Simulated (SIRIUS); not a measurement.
# Ge (Fd-3m) in SIRIUS: settings compared

One crystal, Ge, is run at these levels: PBE, PBEsol; tasks: single point, equation of state.

Everything below comes from runs of SIRIUS 7.10.0. Logs are shortened: lines on timing, memory, paths and dates and some standing lists are left out, and cuts for length are marked. The log counts tension as positive stress, the text compression.

**The experiment to reproduce.**

“Sub-monolayer structures of Ag overlayers on Ge(111): experimental observations and first-principles study”, 2019, arxiv:1908.00180 quotes, for a bulk crystal of Ge: bulk modulus 75.8 GPa.

The runs below are set against these values where they give the same quantity.

### 1 The structure

It takes space group Fd-3m (No. 227, cubic). The conventional cell has a = 5.658 Å, b = 5.658 Å, c = 5.658 Å, α = 90.00°, β = 90.00°, γ = 90.00°. Ge (site symmetry -43m) has 4 Ge at 2.45 Å as nearest neighbours.

### 2 Single point, PBE, 21.28 Å³/atom (volume scaled by 0.94)

The input, sirius.json:

```json
{
  "control": {
    "processing_unit": "cpu",
    "verbosity": 2,
    "num_bands_to_print": 22,
    "print_forces": true,
    "print_stress": true
  },
  "parameters": {
    "electronic_structure_method": "pseudopotential",
    "xc_functionals": ["XC_GGA_X_PBE", "XC_GGA_C_PBE"],
    "gk_cutoff": 8.9,
    "pw_cutoff": 17.8,
    "ngridk": [8, 8, 8],
    "shiftk": [0, 0, 0],
    "smearing": "fermi_dirac",
    "smearing_width": 0.0018374661,
    "num_bands": 22,
    "num_mag_dims": 0,
    "num_dft_iter": 100,
    "energy_tol": 1e-08,
    "density_tol": 1e-06
  },
  "iterative_solver": {
    "type": "davidson",
    "min_tolerance": 1e-10
  },
  "mixer": {
    "type": "anderson",
    "beta": 0.7,
    "max_history": 8
  },
  "settings": {
    "tol_ne": 1e-10
  },
  "unit_cell": {
    "lattice_vectors": [
      [0.0, 5.236735221593, 5.236735221593],
      [5.236735221593, 0.0, 5.236735221593],
      [5.236735221593, 5.236735221593, 0.0]
    ],
    "atom_coordinate_units": "lattice",
    "atom_types": ["Ge"],
    "atom_files": {
      "Ge": "Ge.json"
    },
    "atoms": {
      "Ge": [
        [0.75, 0.75, 0.75],
        [0.5, 0.5, 0.5]
      ]
    }
  }
}
```

Potentials or basis: PseudoDojo 0.4.1 PBE standard (scalar relativistic).

The run is started by

```sh
upf_to_json Ge.upf
OMP_NUM_THREADS=1 sirius.scf --input=sirius.json --output=out.json --task=0
```

Log:

```text
[info] SIRIUS version : 7.10.0
[info] number of MPI ranks           : 1
[info] MPI grid                      : 1 1
[info] maximum number of OMP threads : 1
[fft] FFT context for density and potential
[fft] =====================================
[fft]   comm size                             : 1
[fft]   plane wave cutoff                     : 17.8
[fft]   grid size                             : 45 45 45   total : 91125
[fft]   grid limits                           : -22 22   -22 22   -22 22
[fft]   number of G-vectors within the cutoff : 13659
[fft]   local number of G-vectors             : 13659
[fft]   number of G-shells                    : 748
[fft] FFT context for coarse grid
[fft] =====================================
[fft]   comm size                             : 1
[fft]   plane wave cutoff                     : 17.8
[fft]   grid size                             : 45 45 45   total : 91125
[fft]   grid limits                           : -22 22   -22 22   -22 22
[fft]   number of G-vectors within the cutoff : 13659
[fft]   local number of G-vectors             : 13659
[fft]   number of G-shells                    : 748
[unit cell] lattice vectors
[unit cell]   a1 :       0.0000000000      5.2367352216      5.2367352216
[unit cell]   a2 :       5.2367352216      0.0000000000      5.2367352216
[unit cell]   a3 :       5.2367352216      5.2367352216      0.0000000000
[unit cell] reciprocal lattice vectors
[unit cell]   b1 :      -0.5999143590      0.5999143590      0.5999143590
[unit cell]   b2 :       0.5999143590     -0.5999143590      0.5999143590
[unit cell]   b3 :       0.5999143590      0.5999143590     -0.5999143590
[unit cell] unit cell volume :       287.21812516 [a.u.^3]
[unit cell] 1/sqrt(omega)    :         0.05900572
[unit cell] MT volume        :         0.00000000 ( 0.00%)
[unit cell] IT volume        :       287.21812516 (100.00%)
[unit cell] number of atom types : 1
[unit cell] type id : 0 symbol : Ge mt_radius :  15.590000 num_atoms : 2
[unit cell] total number of atoms : 2
[unit cell] number of symmetry classes : 1
[unit cell] number of PAW atoms : 0
[unit cell] atom id  type id  class id             position                      vector_field
[unit cell] ------------------------------------------------------------------------------------------
[unit cell]      0        0        0      0.75000   0.75000   0.75000      0.00000   0.00000   0.00000
[unit cell]      1        0        0      0.50000   0.50000   0.50000      0.00000   0.00000   0.00000
[unit cell] atom id         position (Cartesian, a.u.)
[unit cell] ---------------------------------------------
[unit cell]      0       7.855103    7.855103    7.855103
[unit cell]      1       5.236735    5.236735    5.236735
[unit cell] class id : 0 atom id : 0 1
[unit cell] minimum bond length:     4.535146
[unit cell] total number of pseudo wave-functions: 18
[sym] space group number   : 227
[... 343 lines left out ...]
[find] SCF correction                 :      -0.00000001
[find] Total energy                   :    -178.63742433 (Ha),    -357.27484866 (Ry)
[find] Free energy (E-TS)             :    -178.63743087 (Ha),    -357.27486173 (Ry)
[find] band gap (eV)                  :       0.37741111
[find] Efermi                         :       0.39115065
[find] iteration : 16, RMS : 3.586354588930e-10, energy difference : -3.126388037344e-13
[find] Hartree energy of density residual : 2.840653149413e-18
[find] bands are converged : true
[find] iterative solver converged : true
[find] converged after 17 SCF iterations!
[find] Charges and magnetic moments
[find] --------------------------------------------------------------------------------
[find] total charge          : 28.000000
[find] Energy
[find] --------------------------------------------------------------------------------
[find] valence_eval_sum               :      -9.19183054
[find] <rho|V^{XC}>                   :     -29.17839528
[find] <rho|E^{XC}>                   :     -43.69318937
[find] <mag|B^{XC}>                   :       0.00000000
[find] <rho|V^{H}>                    :     108.24506313
[find] one-electron contribution      :     -88.25849839 (Ha),    -176.51699677 (Ry)
[find] hartree contribution           :      54.12253156
[find] xc contribution                :     -43.69318937
[find] ewald contribution             :    -100.80826813
[find] PAW contribution               :       0.00000000
[find] smearing (-TS)                 :      -0.00000654
[find] SCF correction                 :      -0.00000001
[find] Total energy                   :    -178.63742433 (Ha),    -357.27484866 (Ry)
[find] Free energy (E-TS)             :    -178.63743087 (Ha),    -357.27486173 (Ry)
[find] band gap (eV)                  :       0.37741111
[find] Efermi                         :       0.39115065
[ground_state] === stress tensor components [kbar] ===
[ground_state] === stress_kin ===
[ground_state] -91584.312080    0.000000    0.000000
[ground_state]     0.000000-91584.312080   -0.000000
[ground_state]     0.000000   -0.000000-91584.312080
[ground_state] === stress_har ===
[ground_state] -18480.027381    0.000000    0.000000
[ground_state]     0.000000-18480.027381   -0.000000
[ground_state]     0.000000   -0.000000-18480.027381
[ground_state] === stress_ewald ===
[ground_state] 34420.776364   -0.000000    0.000000
[ground_state]    -0.00000034420.776364    0.000000
[ground_state]     0.000000    0.00000034420.776364
[ground_state] === stress_vloc ===
[ground_state] -6134.207294    0.000000    0.000000
[ground_state]     0.000000-6134.207294   -0.000000
[ground_state]     0.000000   -0.000000-6134.207294
[ground_state] === stress_xc ===
[ground_state] -14311.447983    0.000000    0.000000
[ground_state]     0.000000-14311.447983   -0.000000
[ground_state]     0.000000   -0.000000-14311.447983
[ground_state] === stress_core ===
[ground_state] 24863.579367   -0.000000    0.000000
[ground_state]    -0.00000024863.579367    0.000000
[ground_state]     0.000000    0.00000024863.579367
[ground_state] === stress_nonloc ===
[ground_state] 71134.133517   -0.000000    0.000000
[ground_state]    -0.00000071134.133517    0.000000
[ground_state]     0.000000    0.00000071134.133517
[ground_state] === stress_us_nl ===
[ground_state] 71134.133517   -0.000000    0.000000
[ground_state]    -0.00000071134.133517    0.000000
[ground_state]     0.000000    0.00000071134.133517
[ground_state] === stress_total ===
[ground_state]   -91.505489    0.000000    0.000000
[ground_state]     0.000000  -91.505489   -0.000000
[ground_state]     0.000000   -0.000000  -91.505489
[ground_state] ==== total Forces in Ha/bohr =====
[ground_state] atom:    0, force:      -0.0000000     -0.0000000     -0.0000000
[ground_state] atom:    1, force:       0.0000000      0.0000000      0.0000000
[ground_state] ==== ultrasoft contribution from Qij =====
[ground_state] atom:    0, force:       0.0000000      0.0000000      0.0000000
[ground_state] atom:    1, force:       0.0000000      0.0000000      0.0000000
[ground_state] ==== non-local contribution from Beta-projector =====
[ground_state] atom:    0, force:      -0.0000000      0.0000000     -0.0000000
[ground_state] atom:    1, force:       0.0000000      0.0000000      0.0000000
[ground_state] ==== contribution from local potential =====
[ground_state] atom:    0, force:      -0.0000000     -0.0000000      0.0000000
[ground_state] atom:    1, force:       0.0000000      0.0000000      0.0000000
[ground_state] ==== contribution from core density =====
[ground_state] atom:    0, force:      -0.0000000     -0.0000000     -0.0000000
[ground_state] atom:    1, force:       0.0000000     -0.0000000      0.0000000
[ground_state] ==== Ewald forces from ions =====
[ground_state] atom:    0, force:       0.0000000      0.0000000      0.0000000
[ground_state] atom:    1, force:      -0.0000000      0.0000000     -0.0000000
[~DFT_ground_state] local op. applied: 21058
[~DFT_ground_state] evp. work count: 3417.44
[~DFT_ground_state] number of iterative solver steps: 1282
```

Wall time 67 s (1 thread of Arm Neoverse V1, shared host); peak memory 0.35 GiB.

What came out:

- Free energy: -4860.9721 eV
- Pressure: 9.2 GPa
- Band gap on the k mesh: 0.38 eV

### 3 Single point, PBE, 21.73 Å³/atom (volume scaled by 0.96)

sirius.json: that of step 2 with these lines changed.

```diff
@@ -37,5 +37,5 @@
     "lattice_vectors": [
-      [0.0, 5.236735221593, 5.236735221593],
-      [5.236735221593, 0.0, 5.236735221593],
-      [5.236735221593, 5.236735221593, 0.0]
+      [0.0, 5.27361485378, 5.27361485378],
+      [5.27361485378, 0.0, 5.27361485378],
+      [5.27361485378, 5.27361485378, 0.0]
     ],
```

Potentials or basis: PseudoDojo 0.4.1 PBE standard (scalar relativistic).

The run is started by

```sh
upf_to_json Ge.upf
OMP_NUM_THREADS=1 sirius.scf --input=sirius.json --output=out.json --task=0
```

It took 71 s on 1 thread of Arm Neoverse V1, shared host; peak memory 0.35 GiB.

It converged, with:

```
Free energy            : -4861.0181 eV
Pressure               : 7.1 GPa
Band gap on the k mesh : 0.31 eV
```

### 4 Single point, PBE, 22.19 Å³/atom (volume scaled by 0.98)

sirius.json: that of step 3 with these lines changed.

```diff
@@ -37,5 +37,5 @@
     "lattice_vectors": [
-      [0.0, 5.27361485378, 5.27361485378],
-      [5.27361485378, 0.0, 5.27361485378],
-      [5.27361485378, 5.27361485378, 0.0]
+      [0.0, 5.309985760734, 5.309985760734],
+      [5.309985760734, 0.0, 5.309985760734],
+      [5.309985760734, 5.309985760734, 0.0]
     ],
```

The run is started by

```sh
upf_to_json Ge.upf
OMP_NUM_THREADS=1 sirius.scf --input=sirius.json --output=out.json --task=0
```

It took 71 s on 1 thread of Arm Neoverse V1, shared host; peak memory 0.36 GiB.

Results (log left out):

```
Free energy            : -4861.0532 eV
Pressure               : 5.3 GPa
Band gap on the k mesh : 0.22 eV
```

### 5 Single point, PBE, 23.09 Å³/atom (volume scaled by 1.02)

sirius.json: that of step 4 with these lines changed.

```diff
@@ -37,5 +37,5 @@
     "lattice_vectors": [
-      [0.0, 5.309985760734, 5.309985760734],
-      [5.309985760734, 0.0, 5.309985760734],
-      [5.309985760734, 5.309985760734, 0.0]
+      [0.0, 5.381269243323, 5.381269243323],
+      [5.381269243323, 0.0, 5.381269243323],
+      [5.381269243323, 5.381269243323, 0.0]
     ],
```

The run is started by

```sh
upf_to_json Ge.upf
OMP_NUM_THREADS=1 sirius.scf --input=sirius.json --output=out.json --task=0
```

Run time: 64 s. Hardware: 1 thread of Arm Neoverse V1, shared host; peak memory 0.37 GiB.

Results (log left out):

```yaml
Free_energy: -4861.0959 eV
Pressure: 2.3 GPa
Band_gap_on_the_k_mesh: 0.00 eV
```

### 6 Single point, PBE, 23.54 Å³/atom (volume scaled by 1.04)

sirius.json: that of step 5 with these lines changed.

```diff
@@ -37,5 +37,5 @@
     "lattice_vectors": [
-      [0.0, 5.381269243323, 5.381269243323],
-      [5.381269243323, 0.0, 5.381269243323],
-      [5.381269243323, 5.381269243323, 0.0]
+      [0.0, 5.416213529319, 5.416213529319],
+      [5.416213529319, 0.0, 5.416213529319],
+      [5.416213529319, 5.416213529319, 0.0]
     ],
```

Potentials or basis: PseudoDojo 0.4.1 PBE standard (scalar relativistic).

The run is started by

```sh
upf_to_json Ge.upf
OMP_NUM_THREADS=1 sirius.scf --input=sirius.json --output=out.json --task=0
```

It took 68 s on 1 thread of Arm Neoverse V1, shared host; peak memory 0.38 GiB.

It converged, with:

```yaml
Free_energy: -4861.1054 eV
Pressure: 1.0 GPa
Band_gap_on_the_k_mesh: 0.00 eV
```

### 7 Single point, PBE, 24.00 Å³/atom (volume scaled by 1.06)

sirius.json: that of step 6 with these lines changed.

```diff
@@ -37,5 +37,5 @@
     "lattice_vectors": [
-      [0.0, 5.416213529319, 5.416213529319],
-      [5.416213529319, 0.0, 5.416213529319],
-      [5.416213529319, 5.416213529319, 0.0]
+      [0.0, 5.450712634767, 5.450712634767],
+      [5.450712634767, 0.0, 5.450712634767],
+      [5.450712634767, 5.450712634767, 0.0]
     ],
```

The run is started by

```sh
upf_to_json Ge.upf
OMP_NUM_THREADS=1 sirius.scf --input=sirius.json --output=out.json --task=0
```

It took 66 s on 1 thread of Arm Neoverse V1, shared host; peak memory 0.39 GiB.

It converged, with:

| Item | Value |
| --- | --- |
| Free energy | -4861.1079 eV |
| Pressure | -0.1 GPa |
| Band gap on the k mesh | 0.00 eV |

### 8 Equation of state, PBE

Potentials or basis: PseudoDojo 0.4.1 PBE standard (scalar relativistic).

No new run: the results of the series are fitted here.

What came out:

* Equilibrium volume: 23.96 Å³/atom (rough: see the caveat)
* Bulk modulus: 58 GPa (rough)

Energy against volume, from the lowest point:
```
volume (Å³/atom)  energy (meV/atom)
          21.281              67.89
          21.733              44.92
          22.186              27.37
          22.639              14.60
          23.092               6.01
          23.545               1.27
          23.997               0.00
```

Caveat: the minimum lies near or beyond the end of the volumes run.

### 9 Single point, PBEsol, 21.28 Å³/atom (volume scaled by 0.94)

sirius.json: that of step 7 with these lines changed.

```diff
@@ -10,3 +10,3 @@
     "electronic_structure_method": "pseudopotential",
-    "xc_functionals": ["XC_GGA_X_PBE", "XC_GGA_C_PBE"],
+    "xc_functionals": ["XC_GGA_X_PBE_SOL", "XC_GGA_C_PBE_SOL"],
     "gk_cutoff": 8.9,
@@ -25,3 +25,4 @@
     "type": "davidson",
-    "min_tolerance": 1e-10
+    "min_tolerance": 1e-09,
+    "tolerance_scale": [0.1, 0.25]
   },
@@ -33,3 +34,4 @@
   "settings": {
-    "tol_ne": 1e-10
+    "tol_ne": 1e-10,
+    "pseudo_grid_cutoff": 6.5
   },
@@ -37,5 +39,5 @@
     "lattice_vectors": [
-      [0.0, 5.450712634767, 5.450712634767],
-      [5.450712634767, 0.0, 5.450712634767],
-      [5.450712634767, 5.450712634767, 0.0]
+      [0.0, 5.236735221593, 5.236735221593],
+      [5.236735221593, 0.0, 5.236735221593],
+      [5.236735221593, 5.236735221593, 0.0]
     ],
```

Potentials or basis: PseudoDojo 0.4.1 PBEsol standard (scalar relativistic).

The run is started by

```sh
upf_to_json Ge.upf
OMP_NUM_THREADS=1 sirius.scf --input=sirius.json --output=out.json --task=0
```

Wall time 52 s (1 thread of Arm Neoverse V1, shared host); peak memory 0.35 GiB.

Results (log left out):

```
Free energy            : -4854.5429 eV
Pressure               : 5.6 GPa
Band gap on the k mesh : 0.32 eV
```

### 10 Single point, PBEsol, 21.73 Å³/atom (volume scaled by 0.96)

sirius.json: that of step 9 with these lines changed.

```diff
@@ -39,5 +39,5 @@
     "lattice_vectors": [
-      [0.0, 5.236735221593, 5.236735221593],
-      [5.236735221593, 0.0, 5.236735221593],
-      [5.236735221593, 5.236735221593, 0.0]
+      [0.0, 5.27361485378, 5.27361485378],
+      [5.27361485378, 0.0, 5.27361485378],
+      [5.27361485378, 5.27361485378, 0.0]
     ],
```

The run is started by

```sh
upf_to_json Ge.upf
OMP_NUM_THREADS=1 sirius.scf --input=sirius.json --output=out.json --task=0
```

Wall time 52 s (1 thread of Arm Neoverse V1, shared host); peak memory 0.35 GiB.

The run converged. Its results:

```
Free energy            : -4854.5694 eV
Pressure               : 3.8 GPa
Band gap on the k mesh : 0.25 eV
```

### 11 Single point, PBEsol, 22.19 Å³/atom (volume scaled by 0.98)

sirius.json: that of step 10 with these lines changed.

```diff
@@ -39,5 +39,5 @@
     "lattice_vectors": [
-      [0.0, 5.27361485378, 5.27361485378],
-      [5.27361485378, 0.0, 5.27361485378],
-      [5.27361485378, 5.27361485378, 0.0]
+      [0.0, 5.309985760734, 5.309985760734],
+      [5.309985760734, 0.0, 5.309985760734],
+      [5.309985760734, 5.309985760734, 0.0]
     ],
```

The run is started by

```sh
upf_to_json Ge.upf
OMP_NUM_THREADS=1 sirius.scf --input=sirius.json --output=out.json --task=0
```

It took 53 s on 1 thread of Arm Neoverse V1, shared host; peak memory 0.36 GiB.

Results (log left out):

| Quantity | Value |
| --- | --- |
| Free energy | -4854.5859 eV |
| Pressure | 2.1 GPa |
| Band gap on the k mesh | 0.17 eV |

### 12 Single point, PBEsol, 23.09 Å³/atom (volume scaled by 1.02)

sirius.json: that of step 11 with these lines changed.

```diff
@@ -39,5 +39,5 @@
     "lattice_vectors": [
-      [0.0, 5.309985760734, 5.309985760734],
-      [5.309985760734, 0.0, 5.309985760734],
-      [5.309985760734, 5.309985760734, 0.0]
+      [0.0, 5.381269243323, 5.381269243323],
+      [5.381269243323, 0.0, 5.381269243323],
+      [5.381269243323, 5.381269243323, 0.0]
     ],
```

Potentials or basis: PseudoDojo 0.4.1 PBEsol standard (scalar relativistic).

The run is started by

```sh
upf_to_json Ge.upf
OMP_NUM_THREADS=1 sirius.scf --input=sirius.json --output=out.json --task=0
```

Wall time 55 s (1 thread of Arm Neoverse V1, shared host); peak memory 0.37 GiB.

It converged, with:

```
Free energy            : -4854.5937 eV
Pressure               : -0.6 GPa
Band gap on the k mesh : 0.00 eV
```

### 13 Single point, PBEsol, 23.54 Å³/atom (volume scaled by 1.04)

sirius.json: that of step 12 with these lines changed.

```diff
@@ -39,5 +39,5 @@
     "lattice_vectors": [
-      [0.0, 5.381269243323, 5.381269243323],
-      [5.381269243323, 0.0, 5.381269243323],
-      [5.381269243323, 5.381269243323, 0.0]
+      [0.0, 5.416213529319, 5.416213529319],
+      [5.416213529319, 0.0, 5.416213529319],
+      [5.416213529319, 5.416213529319, 0.0]
     ],
```

The run is started by

```sh
upf_to_json Ge.upf
OMP_NUM_THREADS=1 sirius.scf --input=sirius.json --output=out.json --task=0
```

Run time: 54 s. Hardware: 1 thread of Arm Neoverse V1, shared host; peak memory 0.38 GiB.

It converged, with:

```
Free energy            : -4854.5867 eV
Pressure               : -1.8 GPa
Band gap on the k mesh : 0.00 eV
```

### 14 Single point, PBEsol, 24.00 Å³/atom (volume scaled by 1.06)

sirius.json: that of step 13 with these lines changed.

```diff
@@ -39,5 +39,5 @@
     "lattice_vectors": [
-      [0.0, 5.416213529319, 5.416213529319],
-      [5.416213529319, 0.0, 5.416213529319],
-      [5.416213529319, 5.416213529319, 0.0]
+      [0.0, 5.450712634767, 5.450712634767],
+      [5.450712634767, 0.0, 5.450712634767],
+      [5.450712634767, 5.450712634767, 0.0]
     ],
```

The run is started by

```sh
upf_to_json Ge.upf
OMP_NUM_THREADS=1 sirius.scf --input=sirius.json --output=out.json --task=0
```

Run time: 53 s. Hardware: 1 thread of Arm Neoverse V1, shared host; peak memory 0.38 GiB.

The run converged. Its results:

| Property | Result |
| --- | --- |
| Free energy | -4854.5733 eV |
| Pressure | -2.9 GPa |
| Band gap on the k mesh | none (metal or under the smearing width) |

### 15 Equation of state, PBEsol

Potentials or basis: PseudoDojo 0.4.1 PBEsol standard (scalar relativistic).

This step only gathers the single runs of the series.

What came out:

```yaml
Equilibrium_volume: 22.86 Å³/atom
Bulk_modulus: 66 GPa
Pressure_derivative_of_the_bulk_modulus: "4.8 (rough: it moves with the points fitted)"
```

Energy against volume, from the lowest point:
```tsv
volume (Å³/atom)	energy (meV/atom)
21.281	25.38
21.733	12.12
22.186	3.88
22.639	0.02
23.092	0.00
23.545	3.50
23.997	10.18
```

### 16 Against experiment

Step 15. Against the measured bulk modulus of Ge, 75.8 GPa (quoted in “Sub-monolayer structures of Ag overlayers on Ge(111): experimental observations and first-principles study”, 2019, arxiv:1908.00180), the calculated 66 GPa is off by -12.8 %. The fit is for a static lattice scaled at fixed shape and fixed fractional positions. The cell as given is a measured one (22.64 Å³/atom); PBEsol puts the equilibrium volume +1.0 % from it, thermal expansion not counted.
